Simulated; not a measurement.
Runs of the program on ZrO2. The structure is monoclinic, space group P2_1/c (No. 14). Conventional cell: a = 5.149 Å, b = 5.202 Å, c = 5.323 Å, α = 90.00°, β = 99.16°, γ = 90.00°. Zr (site symmetry 1) is surrounded by 7 O at 2.05 to 2.27 Å. O (site symmetry 1) is surrounded by 3 Zr at 2.05 to 2.16 Å. O (site symmetry 1) is surrounded by 4 Zr at 2.15 to 2.27 Å.

```csv
task,level,cell,gap on the mesh (eV),pressure (GPa),V0 of scaled cells (Å³/atom),relaxed volume (Å³/atom),B0 (GPa)
relaxation of cell and atoms,BLYP+D4,relaxed,3.71,0.0,-,12.00,-
equation of state,LDA,as given,-,-,(a),-,254
relaxation of cell and atoms,BPBE,relaxed,(c),0.0,-,11.99,-
equation of state,PBEsol+D4,as given,-,-,11.55,-,(b)
```

Alike in all rows: potentials or basis built-in PAW; no spin polarisation; k mesh 5 × 5 × 5; cutoff (eV) 420; smearing fermi-dirac 0.05 eV.

**Question.** Fill in the values left out.

**Answer.** (a) 11.39; (b) 242; (c) 3.67.

Caveats: odd divisions of the mesh miss points on the zone boundary, where band edges often lie, so the gap on the mesh can be too wide (some runs); the plane-wave basis is chosen anew once the cell has moved, so the energies of steps on either side of that aren't comparable (some runs); the PAW data sets come from PBE, with cores solved anew for the run's functional, which leaves a small shift of forces and pressure (some runs); the cell was scaled at fixed shape and fractional positions, which overstates the stiffness of a crystal with free parameters, most of all of layers and chains (some runs).

A k mesh can miss the band edges, and the runs leave out spin-orbit coupling on Zr.

Runs at the PBE level aren't shown here.

Wall times with 12 atoms in the input: LDA equation of state, 93 s; PBEsol+D4 equation of state, 1.8 min; BPBE cell relaxation, 2 min; BLYP+D4 cell relaxation, 2.3 min. They ran on 2 threads of Arm Neoverse V1. Launch command of the longest: `dft run input.yaml --threads 2 --pin off --max-ram 5120MiB --backend cpu --events-out ev --progress --plain --runs-dir out`. The times give a sense of scale, and aren't a controlled comparison. The hosts were shared, and the program was a development build.
